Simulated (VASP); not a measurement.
Input of a VASP 6.6.1 run:

INCAR

```
PREC = Accurate
ENCUT = 520
EDIFF = 1E-7
ISMEAR = 0
SIGMA = 0.05
LREAL = F
LASPH = T
NELM = 100
ALGO = Fast
ISIF = 2
LWAVE = F
LCHARG = T
GGA = PE
LELF = T
LVHAR = T
NBANDS = 11
```

The input KPOINTS:

```
Automatic mesh
0
Gamma
  8 8 8
```

File POSCAR:

```
AlP
1.0
    0.0000000000      2.7936375000      2.8617750000
    2.7936375000      0.0000000000      2.8617750000
    2.7936375000      2.7936375000      0.0000000000
Al P
1 1
Direct
    0.0000000000      0.0000000000      0.0000000000
    0.7500000000      0.7500000000      0.7500000000
```

Potentials or basis: VASP PAW PBE potentials, release 64 (Al, P).

Run with:

```console
$ cat potpaw_PBE.64/Al/POTCAR potpaw_PBE.64/P/POTCAR > POTCAR
$ mpirun -np 1 vasp_std > vasp.out
```

Estimate the band gap on the k mesh.

1.67 eV, indirect (least direct gap 2.48 eV).

Estimate the pressure.

-4.9 GPa.

Stress tensor (GPa, compression positive):
```
-4.36  0.00  0.00
 0.00 -4.36  0.00
 0.00  0.00 -6.02
```

A k mesh can miss the band edges.

Cost: the PBE single point behind this (2 atoms in its input) took 34 s of wall time on one MPI rank of Intel Xeon Platinum 8259CL (Skylake/Cascade Lake). The host was shared with other jobs.
